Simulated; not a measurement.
Y2MgSe4, one structure, two calculations

Cell: a Materials Project structure (computed, not necessarily an observed phase), atoms as given.

Space group Fd-3m:1 (No. 227); a = 11.6355 Å.

| site | Wyckoff | site symmetry | x | y | z |
| --- | --- | --- | --- | --- | --- |
| Y | 16d | .-3m | 0.3750 | 0.1250 | 0.8750 |
| Mg | 8a | -43m | 0.7500 | 0.7500 | 0.2500 |
| Se | 32e | .3m | 0.6295 | 0.6295 | 0.8705 |

One atom of each set is listed; the run and its k-mesh use a cell of 14 atoms with edges of 8.23, 8.23, 8.23 Å.

First run. Level of theory: DFT, PBE, plane waves and PAW, scalar-relativistic, 420 eV cutoff, Γ-centred 4×4×4 k-points, Fermi–Dirac smearing 0.02 eV.

| site | V_zz (10²¹ V/m²) | η |
| --- | --- | --- |
| Y | 0.82 | 0.00 |
| Se | 7.57 | 0.00 |

Second run. The same atoms and settings, except that the functional is r2SCAN and the cutoff is 500 eV.

(1) Given the first result, estimate the second.

## Answers

(1) 

| site | V_zz | η | change of V_zz |
| --- | --- | --- | --- |
| Y | 0.71 | 0.00 | -0.11 |
| Se | 7.02 | 0.00 | -0.55 |

The largest change of V_zz is on Se, from 7.57 to 7.02. In per cent, |V_zz| changes by -14 on Y, -7 on Se (all sites that start above 0.5). Sites without a gradient aren't listed.

Without spin–orbit coupling (the program notes it for Y) the gradients can shift by some per cent, and by up to a factor of two, as the program warns.

Cost: of two timed runs behind this (inputs of 14 atoms), the shorter needed 29 s of wall time and the longer 67 s, on one thread of Arm Neoverse V2. Launch command: `dft run input.yaml --threads 1 --pin off --max-ram 2560MiB --backend cpu --events-out ev --progress --plain --runs-dir out`. The hosts were shared with other jobs. The program was a development build.
